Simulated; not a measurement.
This MgTe structure is the end of a relaxation. The cell was found from a structure generator's guess, not taken from experiment.

Theory: DFT PBE, scalar-relativistic, plane waves, PAW. Cutoff 420 eV, Γ-centred mesh, Gaussian smearing, no spin polarisation.

```
CELL_PARAMETERS angstrom
5.85382 0.00000 0.00000
-2.92691 5.06956 0.00000
0.00000 0.00000 5.66080
ATOMIC_POSITIONS crystal
Mg 0.33333 0.66667 0.50000
Mg 0.66667 0.33333 0.50000
Te 0.33333 0.66667 0.00000
Te 0.66667 0.33333 0.00000
```

Formation energies are uncorrected and refer to the elements' standard structures at the same level.

(1) Find its symmetry and describe it.

(2) What is its formation energy per atom?

(3) Is it a metal?

## Answers

(1) P6/mmm (No. 191). Conventional cell: a = 5.854 Å, c = 5.661 Å. Around Mg lie 2 Te at 2.83 Å and 3 Mg at 3.38 Å; around Te lie 2 Mg at 2.83 Å and 3 Te at 3.38 Å.

(2) +0.27 eV/atom. The separate elements lie lower, so it is unstable against them.

(3) Yes, bands cross the Fermi level on the 12×12×8 mesh.

The last run used a 12×12×8 mesh (in the run's order of axes) for its 4-atom cell and Gaussian smearing of 0.10 eV. Spin–orbit coupling, which can matter for Te, is left out. The reference form of Te is held partly by dispersion forces, which this level lacks. A structure relaxed within its symmetry needn't be a true minimum. Another cell of MgTe relaxed alike, in P6_3mc (a cell as deposited in COD), lies 1.15 eV/atom lower, so this cell isn't the stable form at this level.

Wall times with 4 atoms in the input, where recorded: PBE single point, 2.3 s; PBE cell relaxation (3 runs), 8.5 to 75 s each. They ran on one thread of Intel Xeon 6975P-C (Granite Rapids). Launch command: `dft run input.yaml --threads 1 --pin off --max-ram 2560MiB --backend cpu --events-out ev --progress --plain --runs-dir out`. This isn't a like-for-like benchmark. The hosts were shared, so the times are rough. The program was a development build.
